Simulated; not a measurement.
A crystal relaxed with r2SCAN in a plane-wave code has space group P-43m (No. 215) and a = 5.511 Å.

```
atom  site       x       y       z
  Zn    3c  0.0000  0.5000  0.5000
  Xx    1a  0.0000  0.0000  0.0000
   S    4e  0.2626  0.2626  0.2626
```

The r2SCAN gap is direct at Γ: 2.30 eV. The HSE06 gap is direct at Γ: 2.94 eV. PBE gives a direct gap of 1.78 eV at Γ. Meshes: r2SCAN 6×6×6, HSE06 4×4×4, PBE 6×6×6. r2SCAN's ε∞ is 5.5 in all directions.

Task: Which element is Xx?
A. Cd
B. Mg
C. Hg

Result: A. Xx is Cd: an 8-atom cell of Zn3CdS4 (P-43m) from a materials database. Around Zn lie 4 S at 2.35 Å; around Cd lie 4 S at 2.51 Å; around S lie 3 Zn at 2.35 Å and 1 Cd at 2.51 Å.

The values are computed, spin-unpolarised, and not measurements.

The runs are scalar-relativistic, without spin-orbit coupling.

The meshes of the hybrids are coarse, so their gaps aren't converged to the digits shown.

Timing: 7 timed runs behind this (inputs of 8 atoms) needed 9.6 to 84 s of wall time each (median 17 s), on 4 threads of Arm Neoverse V2. The hosts were shared with other jobs. The program was a development build.
